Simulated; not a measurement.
# MnIr: band structure with LDA

Crystal: MnIr.

```
CELL_PARAMETERS angstrom
2.72590 0.00000 0.00000
0.00000 2.72590 0.00000
0.00000 0.00000 3.64300
ATOMIC_POSITIONS crystal
Ir 0.00000 0.00000 0.00000
Mn 0.50000 0.50000 0.50000
```

* Program: an electronic-structure code
* Task: band structure
* Functional: LDA
* Potentials or basis: all-electron LAPW, scalar-relativistic
* Cutoff: 280 eV (chosen from the basis error)
* Basis error allowed: 0.001 eV/atom
* k mesh: 10 × 10 × 7
* Occupations: fermi-dirac, width 0.05 eV
* Spin: collinear spin, ferromagnetic start
* Starting moments: [0.6, 4.0] μB

| Item | Value |
| --- | --- |
| Pressure | -28.1 GPa |
| Band gap along the path | none (metal or under the smearing width) |
| Net moment | 1.33 μB per cell |
| Absolute moment | 1.61 μB per cell |
| Site moments | Ir -0.12; Mn +1.45 μB |

Stress tensor (GPa, compression positive):
```
-31.10   0.00   0.00
  0.00 -31.10   0.00
  0.00   0.00 -22.17
```

Levels at the corners of the path, in eV from the Fermi level:
Spin up:
```
point  band 26  band 27  band 28  band 29  band 30  band 31
    Γ    -1.73    -0.86    -0.37     0.90     1.26     1.26
    X    -2.34    -1.88    -1.21    -0.68    -0.63     1.63
    M     0.54     0.99     1.31     1.31     1.90     1.93
    Γ    -1.73    -0.86    -0.37     0.90     1.26     1.26
    Z    -1.29    -1.29    -1.25    -0.93    -0.93    -0.33
    R    -1.77    -0.17    -0.12     0.37     0.84     1.05
    A    -2.51    -0.83    -0.72     0.55     1.91     7.83
    Z    -1.29    -1.29    -1.25    -0.93    -0.93    -0.33
```
Spin down:
```csv
point,band 24,band 25,band 26,band 27,band 28,band 29,band 30,band 31
Γ,-2.15,-2.15,-0.87,-0.25,0.79,1.74,2.01,2.01
X,-3.38,-1.95,-1.40,-1.20,-0.72,0.19,0.51,2.76
M,-4.95,1.70,1.72,1.77,1.86,2.09,2.09,2.16
Γ,-2.15,-2.15,-0.87,-0.25,0.79,1.74,2.01,2.01
Z,-1.82,-1.74,-1.36,-1.36,0.10,0.20,0.22,0.22
R,-2.37,-2.14,-0.54,-0.01,0.02,1.45,1.63,1.74
A,-2.29,-1.64,-1.64,-0.75,0.68,1.73,1.86,8.19
Z,-1.82,-1.74,-1.36,-1.36,0.10,0.20,0.22,0.22
```

Wall time 28 s on 2 threads of Intel(R) Xeon(R) 6975P-C (Granite Rapids), on a shared host, peak memory 0.71 GiB.

Caveat: the pressure on the cell as given is tens of GPa; spin-orbit coupling is left out, which moves the levels of the heavy elements; the starting moments weren't kept.
